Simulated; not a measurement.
## Band structure of AlCr2B2

```
CELL_PARAMETERS angstrom
1.46865 -5.52565 0.00000
1.46865 5.52565 0.00000
0.00000 0.00000 2.96750
ATOMIC_POSITIONS crystal
Al 0.50000 0.50000 0.50000
Cr 0.85314 0.14686 0.00000
Cr 0.14686 0.85314 0.00000
B 0.70599 0.29401 0.50000
B 0.29401 0.70599 0.50000
```

Atoms are numbered in the order listed.

The geometry is COD entry 4343334, unchecked; take it as a test cell.

All numbers below come from an electronic-structure code, DFT, PBE, all-electron LAPW, scalar-relativistic.

The runs use a Γ-centred 11×11×10 k mesh, Fermi–Dirac smearing of 0.05 eV, basis error target 1 meV/atom, spin-polarised from start moments Cr2 3, Cr3 3 μB (the moments died away, and the run ended non-magnetic).

Points in fractions of the reciprocal vectors of this cell: Γ (0, 0, 0), Y (-0.5, 0.5, 0), C0 (-0.268, 0.732, 0), Σ0 (0.268, 0.268, 0), Z (0, 0, 0.5), A0 (0.268, 0.268, 0.5), E0 (-0.268, 0.732, 0.5), T (-0.5, 0.5, 0.5). The path joins them by straight lines in the order Γ–Y–C0–Σ0–Γ–Z–A0–E0–T; legs that retrace an earlier one aren't tabulated. Energies are in eV from the Fermi level.

**Question.** List the levels at E0 between -20 and 4 eV.

**Answer.** -8.91, -8.45, -5.10, -4.48, -4.38, -4.06, -2.87, -2.81, -0.17, -0.10, 0.03, 1.36, 1.43, 1.47, 3.33, 3.72.

**Question.** List the levels at T between -20 and 4 eV.

**Answer.** -10.79, -7.05, -6.90, -4.95, -4.00, -3.36, -2.73, -2.03, -0.97, -0.61, -0.42, 1.02, 1.26, 1.64, 3.54, 3.68, 3.72.

**Question.** List the levels at C0 between -20 and 4 eV.

**Answer.** -9.81, -9.12, -6.88, -4.32, -3.77, -2.68, -2.63, -2.49, -2.24, 0.15, 0.31, 1.16, 1.44, 1.59, 1.71, 3.97.

**Question.** What is the band gap?

**Answer.** none: bands cross the Fermi level, a metal.

Run time: the run behind this (5 atoms in its input) took 2.8 min of wall time on 2 threads (processor not recorded). The program was a development build.
